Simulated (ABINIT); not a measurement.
# HfSeS (P3m1) in ABINIT: equation of state

Aim: energy against volume of HfSeS in PBE, for its equilibrium volume and stiffness.

All numbers are computed with ABINIT 10.8.3 (patched build); they aren't measurements. Logs are shortened: lines on timing, memory, paths and dates and some standing lists are left out, and cuts for length are marked. The log counts tension as positive stress, the text compression.

### Step 1. The structure

The structure is trigonal, space group P3m1 (No. 156). Conventional cell: a = 3.702 Å, b = 3.702 Å, c = 6.283 Å, α = 90.00°, β = 90.00°, γ = 120.00°. Around Hf (site symmetry 3m) lie 3 S at 2.54 Å and 3 Se at 2.67 Å. Se (site symmetry 3m) has 3 Hf at 2.67 Å as nearest neighbours. S (site symmetry 3m) is surrounded by 3 Hf at 2.54 Å.

The cell comes from a database or a generator and needn't be the stable form of this composition.

### Step 2. Equation of state, PBE

The input, run.abi:

```
ndtset 7
getwfk -1
scalecart1 3*0.9795861087
scalecart2 3*0.9864848297
scalecart3 3*0.9932883884
scalecart4 3*1.0000000000
scalecart5 3*1.0066227096
scalecart6 3*1.0131594038
scalecart7 3*1.0196128224

pp_dirpath "./"
pseudos "Hf.GGA_PBE-JTH.xml, Se.GGA_PBE-JTH.xml, S.GGA_PBE-JTH.xml"

acell 3*1.0 Angstrom
rprim
     3.7020407655     0.0000000000     0.0000000000
    -1.8510203828     3.2060613488     0.0000000000
     0.0000000000     0.0000000000     6.2831612907
ntypat 3
znucl 72 34 16
natom 3
typat 1 2 3
xred
     0.0000000000     0.0000000000     0.9881210900
     0.3333333333     0.6666666667     0.2424842600
     0.6666666667     0.3333333333     0.7693946500

ecut 20.0
pawecutdg 40.0

kptopt 1
ngkpt 8 8 5
nshiftk 1
shiftk 0.0 0.0 0.0

ixc 11

nband 16
occopt 3
tsmear 0.05 eV

nstep 100
tolvrs 1.0e-9

iomode 3
prtwf 1
prtden 0
prteig 0
prtebands 0
```

Potentials or basis: JTH PAW PBE v2.0.

Started as:

```console
abinit run.abi > log 2>&1
```

run.abo:

```text
.Version 10.8.3 of ABINIT
 DATASET    1 : space group P3 m 1 (#156); Bravais hP (primitive hexag.)
================================================================================
 Values of the parameters that define the memory need for DATASET  1.
     intxc =       0    ionmov =       0      iscf =      17    lmnmax =      18
     lnmax =       6     mgfft =      48  mpssoang =       3    mqgrid =    3312
     natom =       3  nloc_mem =       2    nspden =       1   nspinor =       1
    nsppol =       1      nsym =       6    n1xccc =       1    ntypat =       3
    occopt =       3   xclevel =       2
       mpw =        2040          nfft =       43200          nkpt =          40
 PAW method is used; the additional fine FFT grid is defined by:
   mgfftf=        72    nfftf =    115200
================================================================================
================================================================================
[... 71 lines left out ...]
 DATASET    7 : space group P3 m 1 (#156); Bravais hP (primitive hexag.)
================================================================================
 Values of the parameters that define the memory need for DATASET  7.
     intxc =       0    ionmov =       0      iscf =      17    lmnmax =      18
     lnmax =       6     mgfft =      50  mpssoang =       3    mqgrid =    3447
     natom =       3  nloc_mem =       2    nspden =       1   nspinor =       1
    nsppol =       1      nsym =       6    n1xccc =       1    ntypat =       3
    occopt =       3   xclevel =       2
       mpw =        2298          nfft =       45000          nkpt =          40
 PAW method is used; the additional fine FFT grid is defined by:
   mgfftf=        72    nfftf =    145800
================================================================================
================================================================================

--------------------------------------------------------------------------------
------------- Echo of variables that govern the present computation ------------
--------------------------------------------------------------------------------
 -outvars: echo values of preprocessed input variables --------
            acell      1.8897261259E+00  1.8897261259E+00  1.8897261259E+00 Bohr
              amu      1.78490000E+02  7.89600000E+01  3.20660000E+01
             ecut      2.00000000E+01 Hartree
           getwfk          -1
              ixc          11
           jdtset        1    2    3    4    5    6    7
         kptrlatt        8    0    0      0    8    0      0    0    5
          kptrlen1     5.48242462E+01
          kptrlen2     5.52103451E+01
          kptrlen3     5.55911182E+01
          kptrlen4     5.59667452E+01
          kptrlen5     5.63373967E+01
          kptrlen6     5.67032342E+01
          kptrlen7     5.70644111E+01
            natom           3
            nband          16
           ndtset           7
            ngfft1         30      30      48
            ngfft2         30      30      48
            ngfft3         30      30      48
            ngfft4         30      30      48
            ngfft5         30      30      50
            ngfft6         30      30      50
            ngfft7         30      30      50
          ngfftdg1         40      40      72
          ngfftdg2         40      40      72
          ngfftdg3         40      40      72
          ngfftdg4         40      40      72
          ngfftdg5         45      45      72
          ngfftdg6         45      45      72
          ngfftdg7         45      45      72
             nkpt          40
            nstep         100
             nsym           6
           ntypat           3
           occopt           3
        pawecutdg      4.00000000E+01 Hartree
         pawxcdev           0
           prtden           0
        prtebands           0
           prteig           0
            rprim1     3.6264677077E+00  0.0000000000E+00  0.0000000000E+00
                      -1.8132338539E+00  3.1406131609E+00  0.0000000000E+00
                       0.0000000000E+00  0.0000000000E+00  6.1548975191E+00
            rprim2     3.6520070541E+00  0.0000000000E+00  0.0000000000E+00
                      -1.8260035271E+00  3.1627308837E+00  0.0000000000E+00
                       0.0000000000E+00  0.0000000000E+00  6.1982432958E+00
            rprim3     3.6771941058E+00  0.0000000000E+00  0.0000000000E+00
                      -1.8385970529E+00  3.1845435103E+00  0.0000000000E+00
                       0.0000000000E+00  0.0000000000E+00  6.2409911525E+00
            rprim4     3.7020407655E+00  0.0000000000E+00  0.0000000000E+00
                      -1.8510203828E+00  3.2060613488E+00  0.0000000000E+00
                       0.0000000000E+00  0.0000000000E+00  6.2831612907E+00
            rprim5     3.7265583064E+00  0.0000000000E+00  0.0000000000E+00
                      -1.8632791533E+00  3.2272941621E+00  0.0000000000E+00
                       0.0000000000E+00  0.0000000000E+00  6.3247728433E+00
            rprim6     3.7507574148E+00  0.0000000000E+00  0.0000000000E+00
                      -1.8753787075E+00  3.2482512047E+00  0.0000000000E+00
                       0.0000000000E+00  0.0000000000E+00  6.3658439473E+00
            rprim7     3.7746482336E+00  0.0000000000E+00  0.0000000000E+00
                      -1.8873241168E+00  3.2689412606E+00  0.0000000000E+00
                       0.0000000000E+00  0.0000000000E+00  6.4063918172E+00
          spgroup         156
           tolvrs      1.00000000E-09
           tsmear      1.83746611E-03 Hartree
            typat      1  2  3
           useylm           1
           xangst1     0.0000000000E+00  0.0000000000E+00  6.0817840454E+00
                      -3.2652706999E-11  2.0937421073E+00  1.4924657703E+00
                       1.8132338538E+00  1.0468710536E+00  4.7355452225E+00
           xangst2     0.0000000000E+00  0.0000000000E+00  6.1246149216E+00
                      -3.2882771486E-11  2.1084872558E+00  1.5029764389E+00
                       1.8260035270E+00  1.0542436279E+00  4.7688952312E+00
           xangst3     0.0000000000E+00  0.0000000000E+00  6.1668549803E+00
                      -3.3109875895E-11  2.1230290068E+00  1.5133421213E+00
                       1.8385970529E+00  1.0615145034E+00  4.8017852034E+00
           xangst4     0.0000000000E+00  0.0000000000E+00  6.2085241832E+00
                      -3.3333284818E-11  2.1373742325E+00  1.5235677160E+00
                       1.8510203827E+00  1.0686871163E+00  4.8342306822E+00
           xangst5     0.0000000000E+00  0.0000000000E+00  6.2496414359E+00
                      -3.3553929984E-11  2.1515294414E+00  1.5336578626E+00
                       1.8632791532E+00  1.0757647207E+00  4.8662463881E+00
           xangst6     0.0000000000E+00  0.0000000000E+00  6.2902246599E+00
                      -3.3772034246E-11  2.1655008031E+00  1.5436169588E+00
                       1.8753787074E+00  1.0827504016E+00  4.8978462758E+00
           xangst7     0.0000000000E+00  0.0000000000E+00  6.3302908654E+00
                      -3.3987218085E-11  2.1792941738E+00  1.5534491791E+00
                       1.8873241168E+00  1.0896470869E+00  4.9290435900E+00
            xcart1     0.0000000000E+00  0.0000000000E+00  1.1492906203E+01
                      -6.1704673498E-11  3.9565991610E+00  2.8203515581E+00
                       3.4265153860E+00  1.9782995805E+00  8.9488835274E+00
            xcart2     0.0000000000E+00  0.0000000000E+00  1.1573844828E+01
                      -6.2139432369E-11  3.9844634534E+00  2.8402138432E+00
                       3.4506465710E+00  1.9922317267E+00  9.0119059101E+00
            xcart3     0.0000000000E+00  0.0000000000E+00  1.1653666971E+01
                      -6.2568597505E-11  4.0119433803E+00  2.8598021440E+00
                       3.4744448858E+00  2.0059716901E+00  9.0740589499E+00
            xcart4     0.0000000000E+00  0.0000000000E+00  1.1732410352E+01
                      -6.2990779182E-11  4.0390519281E+00  2.8791257176E+00
                       3.4979215768E+00  2.0195259640E+00  9.1353720187E+00
            xcart5     0.0000000000E+00  0.0000000000E+00  1.1810110699E+01
                      -6.3407738118E-11  4.0658013960E+00  2.8981933311E+00
                       3.5210872956E+00  2.0329006980E+00  9.1958729347E+00
            xcart6     0.0000000000E+00  0.0000000000E+00  1.1886801878E+01
                      -6.3819895441E-11  4.0922034434E+00  2.9170132955E+00
                       3.5439521393E+00  2.0461017217E+00  9.2555880680E+00
            xcart7     0.0000000000E+00  0.0000000000E+00  1.1962516033E+01
                      -6.4226533963E-11  4.1182691362E+00  2.9355934989E+00
                       3.5665256915E+00  2.0591345681E+00  9.3145424477E+00
             xred      0.0000000000E+00  0.0000000000E+00  9.8812109000E-01
                       3.3333333333E-01  6.6666666667E-01  2.4248426000E-01
                       6.6666666667E-01  3.3333333333E-01  7.6939465000E-01
            znucl       72.00000   34.00000   16.00000

================================================================================

 chkinp: Checking input parameters for consistency, jdtset=   1.

 chkinp: Checking input parameters for consistency, jdtset=   2.

 chkinp: Checking input parameters for consistency, jdtset=   3.

 chkinp: Checking input parameters for consistency, jdtset=   4.
[... 56 lines left out ...]
- pspini: atom type   3  psp file is ./S.GGA_PBE-JTH.xml
 Pseudopotential format is: paw10
 basis_size (lnmax)=  4 (lmn_size=  8), orbitals=   0   0   1   1
 Spheres core radius: rc_sph= 1.90380259
 Shapefunction is SIN type: shapef(r)=[sin(pi*r/rshp)/(pi*r/rshp)]**2
 Radius for shape functions =  1.40128485
 Compensation charge density is not taken into account in XC energy/potential

   3.05419545E+03                                ecore*ucvol(ha*bohr**3)
--------------------------------------------------------------------------------

[... 7 lines left out ...]

     iter   Etot(hartree)      deltaE(h)  residm     nres2
 ETOT  1  -69.285829518074    -6.929E+01 2.774E+00 2.843E+00
 ETOT  2  -70.103485122700    -8.177E-01 4.913E-02 1.864E+00
 ETOT  3  -70.093554515405     9.931E-03 1.545E-02 2.251E-01
 ETOT  4  -70.094240202518    -6.857E-04 7.688E-03 4.122E-02
 ETOT  5  -70.094318230275    -7.803E-05 4.882E-03 3.115E-03
 ETOT  6  -70.094331678596    -1.345E-05 4.255E-03 8.562E-04
 ETOT  7  -70.094338413492    -6.735E-06 3.428E-03 1.428E-04
 ETOT  8  -70.094340557254    -2.144E-06 2.944E-03 3.003E-05
 ETOT  9  -70.094341220297    -6.630E-07 1.880E-03 4.645E-06
 ETOT 10  -70.094341284898    -6.460E-08 1.590E-03 2.667E-07
 ETOT 11  -70.094341290966    -6.068E-09 8.104E-04 4.360E-08
[... 1447 lines left out ...]
 Cartesian components of stress tensor (hartree/bohr^3)
  sigma(1 1)=  1.24736178E-04  sigma(3 2)=  0.00000000E+00
  sigma(2 2)=  1.24736178E-04  sigma(3 1)=  0.00000000E+00
  sigma(3 3)=  7.07149768E-05  sigma(2 1)=  1.69327825E-13

-Cartesian components of stress tensor (GPa)         [Pressure= -3.1401E+00 GPa]
- sigma(1 1)=  3.66986505E+00  sigma(3 2)=  0.00000000E+00
- sigma(2 2)=  3.66986505E+00  sigma(3 1)=  0.00000000E+00
- sigma(3 3)=  2.08050645E+00  sigma(2 1)=  4.98179660E-09

== END DATASET(S) ==============================================================
================================================================================

 -outvars: echo values of variables after computation  --------
            acell      1.8897261259E+00  1.8897261259E+00  1.8897261259E+00 Bohr
           etotal1    -7.0094341292E+01
           etotal2    -7.0096608741E+01
           etotal3    -7.0098132821E+01
           etotal4    -7.0098977673E+01
           etotal5    -7.0099204644E+01
           etotal6    -7.0098881896E+01
           etotal7    -7.0098057972E+01
            fcart1     1.3097101670E-28 -3.4783429804E-28 -2.5021729567E-03
                       5.2388406682E-29 -2.1172522490E-28  2.1245253115E-02
                      -1.8335942339E-28  5.5955952294E-28 -1.8743080159E-02
            fcart2    -3.9016531651E-29  6.7578615154E-29 -2.2301914063E-03
                      -7.8033063303E-29  1.3515723031E-28  1.5477931100E-02
                       1.1704959495E-28 -2.0273584546E-28 -1.3247739694E-02
            fcart3     1.7961908959E-29 -3.1110938918E-29 -1.9499530780E-03
                       7.3361279851E-29 -1.2706546401E-28  1.0110286579E-02
                      -9.1323188811E-29  1.5817640293E-28 -8.1603335010E-03
            fcart4    -3.2074347151E-30  5.5554398885E-30 -1.7834708371E-03
                       1.2188251918E-28 -2.1110671576E-28  5.1723615197E-03
                      -1.1867508446E-28  2.0555127587E-28 -3.3888906826E-03
            fcart5     2.2304327919E-29 -3.8632229184E-29 -1.5308824692E-03
                       5.0981320958E-29 -8.8302238135E-29  6.3037295602E-04
                      -7.3285648878E-29  1.2693446732E-28  9.0050951317E-04
[... 44 lines left out ...]
           xangst2     0.0000000000E+00  0.0000000000E+00  6.1246149216E+00
                      -3.2882771486E-11  2.1084872558E+00  1.5029764389E+00
                       1.8260035270E+00  1.0542436279E+00  4.7688952312E+00
           xangst3     0.0000000000E+00  0.0000000000E+00  6.1668549803E+00
                      -3.3109875895E-11  2.1230290068E+00  1.5133421213E+00
                       1.8385970529E+00  1.0615145034E+00  4.8017852034E+00
           xangst4     0.0000000000E+00  0.0000000000E+00  6.2085241832E+00
                      -3.3333284818E-11  2.1373742325E+00  1.5235677160E+00
                       1.8510203827E+00  1.0686871163E+00  4.8342306822E+00
           xangst5     0.0000000000E+00  0.0000000000E+00  6.2496414359E+00
                      -3.3553929984E-11  2.1515294414E+00  1.5336578626E+00
                       1.8632791532E+00  1.0757647207E+00  4.8662463881E+00
           xangst6     0.0000000000E+00  0.0000000000E+00  6.2902246599E+00
                      -3.3772034246E-11  2.1655008031E+00  1.5436169588E+00
                       1.8753787074E+00  1.0827504016E+00  4.8978462758E+00
           xangst7     0.0000000000E+00  0.0000000000E+00  6.3302908654E+00
                      -3.3987218085E-11  2.1792941738E+00  1.5534491791E+00
                       1.8873241168E+00  1.0896470869E+00  4.9290435900E+00
             xred      0.0000000000E+00  0.0000000000E+00  9.8812109000E-01
                       3.3333333333E-01  6.6666666667E-01  2.4248426000E-01
                       6.6666666667E-01  3.3333333333E-01  7.6939465000E-01
 Calculation completed.
```

Wall time 5.2 min (1 thread of Arm Neoverse V2, shared host); peak memory 0.2 GiB.

Results:

| Item | Value |
| --- | --- |
| Equilibrium volume | 25.31 Å³/atom |
| Bulk modulus at fixed shape and positions | 83 GPa |
| Pressure derivative of the bulk modulus | 4.1 |

Energy against volume, from the lowest point:
```csv
volume (Å³/atom),energy (meV/atom)
23.367,44.11
23.864,23.55
24.361,9.72
24.858,2.06
25.355,0.00
25.853,2.93
26.350,10.40
```

Caveat: pressures at fixed basis lie under the slope of the energies; the cell was scaled at fixed shape and fractional positions, which overstates the stiffness of a crystal with free parameters, most of all of layers and chains; this functional lacks dispersion, which binds the layers, so the pressure and a relaxed spacing across them are unreliable.
